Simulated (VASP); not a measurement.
## HgTe (database structure), PBE single-point calculation: the unnamed code's output and VASP's

```
Hg Te
1.0
     4.56308    0.00000    0.00000
    -2.28154    3.95175    0.00000
     0.00000    0.00000   10.29170
Hg Te
3 3
Direct
  0.66805 0.66805 0.00000
  0.33195 0.00000 0.66667
  0.00000 0.33195 0.33333
  0.52909 0.52909 0.50000
  0.47091 0.00000 0.16667
  0.00000 0.47091 0.83333
```

The unnamed code printed

```
SCF 1 converged in 6 iterations: F = -62380.824904 eV  dr2 = 5.24e-8
  greatest PAW one-centre occupation: 1.000 electrons in one spin orbital (limit 2), on the Hg atom at site 2 (counted from 0), in its partial waves of l = 0
NSCF: frozen V_eff on 7 k-points
SCF converged after 6 iterations
Free energy (F): -62380.824904 eV
Harris-Foulkes:  -62380.824904 eV  (|F-HF|=3.36e-8)
Internal energy: -62380.824904 eV  (E = F + TS)
E sigma→0 (E₀):  -62380.824904 eV
Entropy (-TS):   -0.000000 eV (-0.000 meV/atom)
Fermi energy:    10.200275 eV
--- Per-component energies (eV) ---
  E_band       = -2177.292873
  E_kinetic    = 2352.577435
  E_local      = -12982.219949  (includes V_loc(G=0)·N_el)
  E_nonlocal   = -713.732744
  E_hartree    = 6364.536628
  E_xc         = -1033.962812
  E_vxc        = -1099.006791  (∫ρ·V_xc dr)
  E_paw        = -43820.240593  (= ΣΔE_a)
  E_vpaw       = -2463.986791  (= ΣTr[D̂ρ^β])
  E_aug_tail   = 0.002284  (compensation charges beyond the density's cutoff)
  E_ewald      = -12547.785153
  E_smearing   = -0.000000  (= −TS)
  E_closure    = -0.000000  (closes the sum)
  Σ components = -62380.824904   (vs F -62380.824904, Δ=0.00e0)
--- Forces (eV/Å), atoms counted from 1 ---
  atom   1  Hg    -0.01798208    -0.03114588    -0.00000000
  atom   2  Hg     0.03596416    -0.00000000     0.00000000
  atom   3  Hg    -0.01798208     0.03114588     0.00000000
  atom   4  Te     0.08204699     0.14210955     0.00000000
  atom   5  Te    -0.16409398     0.00000000    -0.00000000
  atom   6  Te     0.08204699    -0.14210955    -0.00000000
  max |Σ_I F_I| component: 7.40e-17 eV/Å
--- Stress (GPa, compression-positive) ---
        2.290353       0.000000       0.000000
        0.000000       2.290353      -0.000000
        0.000000       0.000000       2.274928
  P = ⅓ Tr σ = 2.2852 GPa (22.852 kbar)
--- Band table (eV; the first three rows and the last of 24) ---
  k-point 0: bands = ["-104.9441", "-104.9441", "-104.9441", "-53.4825", "-53.4825", "-53.4824", "-53.3540", "-53.3540", "-53.3540", "-53.3482", "-53.3482", "-53.3481", "-26.8066", "-26.8066", "-26.8056", "-26.8040", "-26.8039", "-26.8039", "-26.7276", "-26.7276", "-26.7276", "-26.6829", "-26.6828", "-26.6828", "-26.6731", "-26.6731", "-26.6728", "-2.1735", "-1.2812", "-1.2812", "2.5395", "2.5395", "2.7802", "2.8145", "2.8145", "2.9569", "3.0606", "3.0606", "3.0620", "3.2311", "3.2311", "3.2580", "3.3070", "3.3070", "3.3298", "5.2749", "5.2749", "8.2296", "8.2590", "8.6882", "8.6882", "9.6886", "9.7356", "9.7356", "10.4757", "12.1020", "12.1020", "13.1362", "13.1362"]
  k-point 1: bands = ["-104.9441", "-104.9441", "-104.9441", "-53.4825", "-53.4824", "-53.4824", "-53.3540", "-53.3540", "-53.3539", "-53.3483", "-53.3482", "-53.3481", "-26.8067", "-26.8063", "-26.8057", "-26.8040", "-26.8039", "-26.8038", "-26.7276", "-26.7276", "-26.7276", "-26.6829", "-26.6828", "-26.6828", "-26.6732", "-26.6730", "-26.6728", "-2.1089", "-1.6303", "-0.9647", "2.3189", "2.6600", "2.7547", "2.8108", "2.8930", "2.9746", "3.0205", "3.0587", "3.0790", "3.2157", "3.2460", "3.2569", "3.2923", "3.3247", "3.3348", "4.8861", "5.9210", "7.5979", "8.5191", "8.6530", "8.6922", "9.6533", "9.7057", "9.8661", "10.7665", "11.8607", "12.0973", "12.7548", "13.8159"]
  k-point 2: bands = ["-104.9441", "-104.9441", "-104.9441", "-53.4825", "-53.4824", "-53.4824", "-53.3540", "-53.3540", "-53.3539", "-53.3483", "-53.3482", "-53.3482", "-26.8068", "-26.8060", "-26.8060", "-26.8040", "-26.8038", "-26.8038", "-26.7276", "-26.7276", "-26.7276", "-26.6829", "-26.6829", "-26.6827", "-26.6732", "-26.6729", "-26.6729", "-1.9211", "-1.9211", "-0.8282", "2.2012", "2.7094", "2.7094", "2.8240", "2.9683", "2.9683", "2.9962", "3.0665", "3.0665", "3.2250", "3.2250", "3.2698", "3.2860", "3.3361", "3.3361", "4.7607", "6.7442", "6.7442", "8.6334", "8.6334", "8.6351", "9.6682", "9.6682", "9.9301", "11.3614", "11.3614", "12.0367", "12.6646", "13.9936"]
  k-point 23: bands = ["-104.9441", "-104.9441", "-104.9441", "-53.4825", "-53.4824", "-53.4824", "-53.3540", "-53.3540", "-53.3540", "-53.3482", "-53.3482", "-53.3482", "-26.8073", "-26.8056", "-26.8056", "-26.8039", "-26.8039", "-26.8035", "-26.7273", "-26.7273", "-26.7272", "-26.6827", "-26.6826", "-26.6826", "-26.6732", "-26.6732", "-26.6723", "-1.2640", "-1.2640", "-1.0535", "2.3262", "2.9157", "2.9157", "2.9656", "3.0366", "3.0366", "3.0490", "3.1284", "3.1284", "3.3115", "3.3242", "3.3242", "3.3985", "3.4790", "3.4790", "4.8271", "5.2384", "5.2384", "7.1118", "7.1118", "7.4644", "7.4644", "7.8222", "8.9831", "11.6345", "12.0991", "12.0991", "13.7756", "13.9701"]
```

Each program uses its own PAW datasets. VASP's cell holds 54 valence electrons and the unnamed code's 108. The unnamed code's stress includes a Pulay correction; VASP's doesn't.

**Question.** What does VASP give for the same cell and level of theory?

**Answer.** gap between bands v and c 0.53 eV; least direct gap 0.71 eV; pressure 2.4 GPa; largest force 0.20 eV/Å.

From OUTCAR

```
k-points           NKPTS =     24   k-points in BZ     NKDIM =     24   number of bands    NBANDS=     36

   NELECT =      54.0000    total number of electrons

   dimension x,y,z NGX =    36 NGY =   36 NGZ =   80
   dimension x,y,z NGXF=    72 NGYF=   72 NGZF=  160

  energy-cutoff  :      520.00
  volume of cell :      185.58
      direct lattice vectors                 reciprocal lattice vectors
     4.563083820 -0.000000000  0.000000000     0.219150040  0.126526334  0.000000000
    -2.281541910  3.951746508  0.000000000     0.000000000  0.253052669  0.000000000
     0.000000000  0.000000000 10.291696496     0.000000000  0.000000000  0.097165710

 k-points in reciprocal lattice and weights: KPOINTS created by Atomic Simulation Env
   0.00000000  0.00000000  0.00000000       0.007
   0.16666667  0.00000000  0.00000000       0.042
   0.33333333  0.00000000  0.00000000       0.042
   0.50000000  0.00000000  0.00000000       0.021
   0.16666667  0.16666667  0.00000000       0.042
   0.33333333  0.16666667  0.00000000       0.083
   0.33333333  0.33333333  0.00000000       0.014
   0.00000000  0.00000000  0.25000000       0.014
   ...

 E-fermi :   4.0386

 k-point     1 :       0.0000    0.0000    0.0000
  band No.  band energies     occupation
      1      -8.3404      2.00000
      2      -7.4451      2.00000
      3      -7.4451      2.00000
      4      -3.6334      2.00000
      5      -3.6334      2.00000
      6      -3.3901      2.00000
      7      -3.3530      2.00000
      8      -3.3530      2.00000
      9      -3.2078      2.00000
     10      -3.1075      2.00000
     11      -3.1075      2.00000
     12      -3.1062      2.00000
     13      -2.9272      2.00000
     14      -2.9272      2.00000
     15      -2.9032      2.00000
     16      -2.8512      2.00000
     17      -2.8512      2.00000
     18      -2.8280      2.00000
     19      -0.8919      2.00000
     20      -0.8919      2.00000
     21       2.0712      2.00000
     22       2.1003      2.00000
     23       2.5357      2.00000
     24       2.5357      2.00000
     25       3.5366      2.00000
     26       3.5766      2.00000
     27       3.5766      2.00000
     28       4.3047      0.00000
     29       5.9360      0.00000
     30       5.9360      0.00000
     31       6.9732      0.00000
     32       6.9732      0.00000
     33       7.7155      0.00000
     34       8.2759      0.00000
     35       8.2759      0.00000
     36       9.1011      0.00000

 k-point     2 :       0.1667    0.0000    0.0000
  band No.  band energies     occupation
      1      -8.1945      2.00000
      2      -7.4199      2.00000
      3      -7.3813      2.00000
      4      -3.6646      2.00000
      5      -3.6488      2.00000
      6      -3.3697      2.00000
      7      -3.3030      2.00000
      8      -3.2337      2.00000
      9      -3.1893      2.00000
     10      -3.1068      2.00000
     11      -3.0925      2.00000
     12      -3.0860      2.00000
     13      -2.9562      2.00000
     14      -2.9223      2.00000
     15      -2.8855      2.00000
     16      -2.8374      2.00000
     17      -2.8177      2.00000
     18      -2.8151      2.00000
     19      -0.9122      2.00000
     20      -0.7434      2.00000
     21       0.6988      2.00000
     22       1.5892      2.00000
     23       2.3655      2.00000
     24       2.5259      2.00000
     25       2.7052      2.00000
     26       3.2340      2.00000
     27       3.5772      2.00000
     28       4.9103      0.00000
     29       5.7249      0.00000
     30       6.1028      0.00000
     31       6.7954      0.00000
     32       7.4430      0.00000
     33       8.1606      0.00000
     34       8.4482      0.00000
     35       8.6384      0.00000
     36       9.1291      0.00000

 ...

  Total        2.8041271      2.8041271      2.8081656      0.0000000      0.0000000      0.0000000
  in kB       24.2088292     24.2088292     24.2436949      0.0000000      0.0000000      0.0000000
  external PRESSURE =      24.2204511 kB  Pullay stress =       0.0000000 kB

 POSITION                                       TOTAL-FORCE (eV/Angst)
 -----------------------------------------------------------------------------------
      1.52418      2.63996      0.00000        -0.021497     -0.037235      0.000000
      1.51472     -0.00000      6.86113         0.042995     -0.000000      0.000000
     -0.75736      1.31179      3.43057        -0.021497      0.037235     -0.000000
      1.20714      2.09083      5.14585         0.097731      0.169275      0.000000
      2.14880     -0.00000      1.71528        -0.195462      0.000000      0.000000
     -1.07440      1.86092      8.57641         0.097731     -0.169275      0.000000
 -----------------------------------------------------------------------------------
    total drift:                                0.000001      0.000002     -0.000000

  FREE ENERGIE OF THE ION-ELECTRON SYSTEM (eV)
  ---------------------------------------------------
  free  energy   TOTEN  =       -10.5065863458 eV

  energy  without entropy=      -10.5065863284  energy(sigma->0) =      -10.50658634
```

Time and hardware: the PBE single point behind this (6 atoms in its input) took 3.1 min of wall time on one MPI rank of Intel Xeon Platinum 8488C. Launch command: `mpirun -np 1 vasp_std`. The host was shared with other jobs.
